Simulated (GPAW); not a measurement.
# TaSe2 (P-3m1) in GPAW: further runs

One crystal, TaSe2, is run at these levels: mBEEF, PBE; tasks: electron localisation function, single point.

Everything below comes from runs of GPAW 26.7.0. Logs are shortened: lines on timing, memory, paths and dates and some standing lists are left out, and cuts for length are marked. The log counts tension as positive stress, the text compression.

## (1) Starting point

It takes space group P-3m1 (No. 164, trigonal). Conventional cell: a = 3.510 Å, b = 3.510 Å, c = 6.600 Å, α = 90.00°, β = 90.00°, γ = 120.00°. Ta (site symmetry -3m) has 6 Se at 2.60 Å as nearest neighbours. Se (site symmetry 3m) has 3 Ta at 2.60 Å as nearest neighbours.

The cell is a database's computed one.

## (2) Electron localisation function, mBEEF

Contents of run.py:

```python
from ase.dft.bandgap import bandgap
from ase.io import read, write
from ase.units import Bohr, GPa
from gpaw import GPAW, PW
from gpaw.elf import elf_from_dft_calculation

atoms = read('TaSe2.xyz')

calc = GPAW(mode=PW(600),
            xc='mBEEF',
            kpts={'size': (9, 9, 4), 'gamma': True},
            occupations={'name': 'fermi-dirac', 'width': 0.05},
            setups={'Ta': '5'},
            nbands=-13,
            convergence={'density': 1e-05, 'energy': 1e-05},
            maxiter=150,
            txt='gpaw.txt')
atoms.calc = calc
energy = atoms.get_potential_energy()
forces = atoms.get_forces()
stress = atoms.get_stress()
calc.write('gs.gpw')
write('result.traj', atoms)
print(f'Energy: {energy:.6f} eV')
print('Forces (eV/A):')
print(forces.round(4))
print('Stress (GPa):', (stress / GPa).round(3))
print('Fermi level:', round(calc.get_fermi_level(), 4), 'eV')
print(f'Gap: {bandgap(calc)[0]:.4f} eV, direct: {bandgap(calc, direct=True)[0]:.4f} eV')

# fields on the real-space grid
write('density.cube', atoms, data=calc.get_pseudo_density() * Bohr**3)
write('potential.cube', atoms, data=calc.get_electrostatic_potential())
write('elf.cube', atoms, data=elf_from_dft_calculation(calc).data)
```

Contents of TaSe2.xyz:

```xyz
3
Lattice="3.5098476785 0.0000000000 0.0000000000 -1.7549238393 3.0396172530 0.0000000000 0.0000000000 0.0000000000 6.5995988500" Properties=species:S:1:pos:R:3 pbc="T T T"
Ta     0.0000000000      0.0000000000      0.0000000000
Se    -0.0000000002      2.0264115021      1.6275090555
Se     1.7549238394      1.0132057509      4.9720897945
```

Potentials or basis: GPAW PAW data sets (gpaw-data 1.2.1), other valence, pw.

On the command line:

```bash
OMP_NUM_THREADS=1 python run.py
```

gpaw.txt:

```text
__  _  _
 | _ |_)|_||  |
 |__||  | ||/\| - 26.7.0

Input parameters:
  mode=PW(ecut=600.0),
  convergence={'density': 1e-05, 'energy': 1e-05},
  kpts=MonkhorstPack(size=(9, 9, 4), gamma=True),
  maxiter=150,
  nbands=-13,
  occupations=Occupations(name='fermi-dirac', width=0.05),
  setups={'Ta': '5'},
  xc=XC(name='mBEEF')

Diagonalizing LCAO Hamiltonian
Converting LCAO to pw mode

            Se

         Se

       Ta

Atoms  # Å, Bohr magnetons
|   | symbol |         x |        y |        z |    initial magnetic moments |
|---|--------|-----------|----------|----------|-----------------------------|
| 0 |     Ta |  0.000000 | 0.000000 | 0.000000 | ( 0.0000,  0.0000,  0.0000) |
| 1 |     Se | -0.000000 | 2.026412 | 1.627509 | ( 0.0000,  0.0000,  0.0000) |
| 2 |     Se |  1.754924 | 1.013206 | 4.972090 | ( 0.0000,  0.0000,  0.0000) |

Unit cell  # Å
| periodic |         x |        y |        z |  lengths |     angles |
|----------|-----------|----------|----------|----------|------------|
|      yes |  3.509848 | 0.000000 | 0.000000 | 3.509848 |  90.000000 |
|      yes | -1.754924 | 3.039617 | 0.000000 | 3.509848 |  90.000000 |
|      yes |  0.000000 | 0.000000 | 6.599599 | 6.599599 | 120.000000 |

Number of symmetries: 12
Symmetry operations  # r_c * U_cc + t_c -> r_c
|    | kind |            matrix            |
|----|------|------------------------------|
|  0 |  σ   |  1, 1, 0,  0,-1, 0,  0, 0, 1 |
|  1 |  S6  |  1, 1, 0, -1, 0, 0,  0, 0,-1 |
|  2 |  E   |  1, 0, 0,  0, 1, 0,  0, 0, 1 |
|  3 |  C2  |  1, 0, 0, -1,-1, 0,  0, 0,-1 |
|  4 |  C2  |  0, 1, 0,  1, 0, 0,  0, 0,-1 |
|  5 |  C3  |  0, 1, 0, -1,-1, 0,  0, 0, 1 |
|  6 |  S6  |  0,-1, 0,  1, 1, 0,  0, 0,-1 |
|  7 |  σ   |  0,-1, 0, -1, 0, 0,  0, 0, 1 |
|  8 |  σ   | -1, 0, 0,  1, 1, 0,  0, 0, 1 |
|  9 |  i   | -1, 0, 0,  0,-1, 0,  0, 0,-1 |
| 10 |  C3  | -1,-1, 0,  1, 0, 0,  0, 0, 1 |
| 11 |  C2  | -1,-1, 0,  0, 1, 0,  0, 0,-1 |

BZ-sampling:
  Number of BZ points: 324
  Number of IBZ points: 43

  Monkhorst-Pack size: [9, 9, 4]
  Monkhorst-Pack shift: [0.0, 0.0, 0.125]

K-points  # in reciprocal-cell coordinates
|     |                                coordinates |     weight |
|-----|--------------------------------------------|------------|
|   0 | (  0.00000000,   0.00000000,   0.00000000) | 0.00308642 |
|   1 | (  0.00000000,   0.00000000,   0.25000000) | 0.00617284 |
|   2 | (  0.00000000,   0.00000000,   0.50000000) | 0.00308642 |
|   3 | (  0.11111111,   0.00000000,  -0.25000000) | 0.01851852 |
|   4 | (  0.11111111,   0.00000000,   0.00000000) | 0.01851852 |
|   5 | (  0.11111111,   0.00000000,   0.25000000) | 0.01851852 |
|   6 | (  0.11111111,   0.00000000,   0.50000000) | 0.01851852 |
|   7 | (  0.22222222,  -0.11111111,   0.00000000) | 0.01851852 |
|   8 | (  0.22222222,  -0.11111111,   0.25000000) | 0.03703704 |
|   9 | (  0.22222222,  -0.11111111,   0.50000000) | 0.01851852 |
| ... |                                            |            |
|  42 | (  0.44444444,   0.44444444,   0.50000000) | 0.01851852 |

Plane wave coefficients: 2370
Cutoff: 600.0 eV

Spin-components: 1 (collinear spins)
Bands:           21
Projectors:      16
Spin-degeneracy: 2
Datatype:        complex128

Parallelization:
  kpt:    1
  domain: 1
  band:   1

Density:
  Valence electrons: 17.0
  Components: 1
  Grid points: [20 20 40]
  Charge: 0.0  # |e|

Potential:
  Grid points: [20 20 40]

species:
  Ta:
    name:    Tantalum
    Z:       73.0
    valence: 5
    core:    68
    charge:  0.0  # [|e|]
    compensation charges:
      type: gauss
      rc: 0.47  # [Å]
      lmax: 2
    cutoffs:
      filter: 2.63  # [Å]
      core: 3.60  # [Å]
    projectors
    | kind |    occ | energy [eV] | rcut [Å] |
    |------|--------|-------------|----------|
    |   6s |  2.000 |      -5.429 |    1.482 |
    |   6p |  0.000 |      -1.396 |    1.482 |
    |   5d |  3.000 |      -3.603 |    1.482 |
    |    s |        |      21.783 |    1.482 |
    |    p |        |      25.815 |    1.482 |
    |    d |        |      23.609 |    1.482 |

    Using partial waves for Ta as LCAO basis

  Se:
    name:    Selenium
    Z:       34.0
    valence: 6
    core:    28
    charge:  0.0  # [|e|]
    compensation charges:
      type: gauss
      rc: 0.27  # [Å]
      lmax: 2
    cutoffs:
      filter: 1.77  # [Å]
      core: 2.67  # [Å]
    projectors
    | kind |    occ | energy [eV] | rcut [Å] |
    |------|--------|-------------|----------|
    |   4s |  2.000 |     -17.277 |    0.847 |
    |   4p |  4.000 |      -6.512 |    1.005 |
    |    s |        |       9.935 |    0.847 |
    |    p |        |      20.699 |    1.005 |
    |    d |        |       0.000 |    0.847 |

    Using partial waves for Se as LCAO basis

Reference energy: -556379.505661  # eV

eigensolver:
  PPCG
  Converge bands: occupied
  niter=2

density mixing:
  MSR1-Mixer
  Pratt-step length: 0.05
  Maximum mixing coefficient: 0.75
  Old densities: 10
  SVD Regularization: 0.005
  Good broyden scale: 1.0
  Trust region scale: 1.0
  Backstep threshold: 4.0
  History deletion threshold: 6.0
  Fourier metric: weight=20.0, sigma=0.015

occupation numbers:
  Fermi-Dirac:
    width: 0.0500  # eV

poisson solver:
  ecut: 4800.0  # eV

xc functional:
  name: mBEEF with 2 nearest neighbor stencil

convergence criteria:
- Maximum integral of absolute [dens]ity change: 1e-05 electrons / valence electron
- Maximum [total energy] change in last 3 cyles: 1e-05 eV / valence electron
- Maximum integral of absolute [eigenst]ate change: 4e-08 eV^2 / valence electron
maximum number of iterations: 150

SCF iterations
|iter     | |      energy | eigst |  dens |
|---------|-|-------------|-------|-------|
|iter:   1| | -434.692337 | -0.18 |       |
|iter:   2| | -428.212472 | -1.07 | -1.00 |
|iter:   3| | -428.203641 | -1.96 | -1.06 |
|iter:   4| | -428.192004 | -1.88 | -1.17 |
|iter:   5| | -428.224223 | -2.24 | -1.44 |
|iter:   6| | -428.247806 | -2.86 | -1.87 |
|iter:   7| | -428.247261 | -3.62 | -2.02 |
|iter:   8| | -428.245947 | -4.60 | -2.20 |
|iter:   9| | -428.245600 | -4.87 | -2.43 |
|iter:  10| | -428.245632 | -5.24 | -2.84 |
|iter:  11| | -428.245651c| -6.23 | -3.59 |
|iter:  12| | -428.245654c| -7.31 | -4.30 |
|iter:  13| | -428.245654c| -7.46c| -4.98 |
|iter:  14| | -428.245654c| -8.34c| -5.41c|

Converged in 14 steps
Energy contributions relative to reference atoms: (reference = -556379.505661)

Energy contributions:
  Kinetic:          35.067950
  Coulomb:         -35.129837
  Zero:              0.156419
  External:          0.000000
  Xc:             -428.331709
  Entropy:          -0.016955
  Spinorbit:         0.000000
  ----------------------------
  Free energy:    -428.254131
  Extrapolated:   -428.245654

dipole moment: (-5.103310, -8.839192, -19.191601)  # |e|*Ang

Fermi level: 6.222
Eigenvalues  # (at kpt = [0.000, 0.000, 0.000])
| band index |      eig [eV] | occ [0-2] |
|------------|---------------|-----------|
|          0 |        -8.999 |     2.000 |
|          1 |        -7.650 |     2.000 |
|          2 |        -0.312 |     2.000 |
|          3 |         2.798 |     2.000 |
|          4 |         2.800 |     2.000 |
|          5 |         4.755 |     2.000 |
[... 8 lines left out ...]
|         14 |        12.006 |     0.000 |
|         15 |        15.889 |     0.000 |
|        ... |               |           |
|         20 |        20.066 |     0.000 |

No gap
No difference between direct/indirect transitions

Forces  # eV/Ang
|        x |        y |        z |
|----------|----------|----------|
|  0.00000 | -0.00000 |  0.00000 |  # Ta   0
|  0.00000 |  0.00000 | -0.22950 |  # Se   1
| -0.00000 | -0.00000 |  0.22950 |  # Se   2

Stress tensor  # eV/Ang^3
|        x |        y |        z |
|----------|----------|----------|
| 0.009738 | 0.000000 | 0.000000 |
| 0.000000 | 0.009738 | 0.000000 |
| 0.000000 | 0.000000 | 0.001967 |

# Writing to gs.gpw (mode='')
```

It took 95 s on 1 thread of Arm Neoverse V2, shared host; peak memory 0.35 GiB.

Results:

| Item | Value |
| --- | --- |
| Free energy | -428.2541 eV |
| Pressure | -1.1 GPa |
| Largest force | 0.229 eV/Å |
| Band gap on the k mesh | none (metal or under the smearing width) |

Forces in eV/Å, atoms in the order of the input:
```
Ta   0.000  0.000  0.000
Se   0.000  0.000 -0.229
Se   0.000  0.000  0.229
```

Caveat: the PAW data sets were made with another functional, which shifts forces and pressure a little. Spin-orbit coupling is left out, which matters for the levels of Ta.

(Continued in part 2 of 2.)
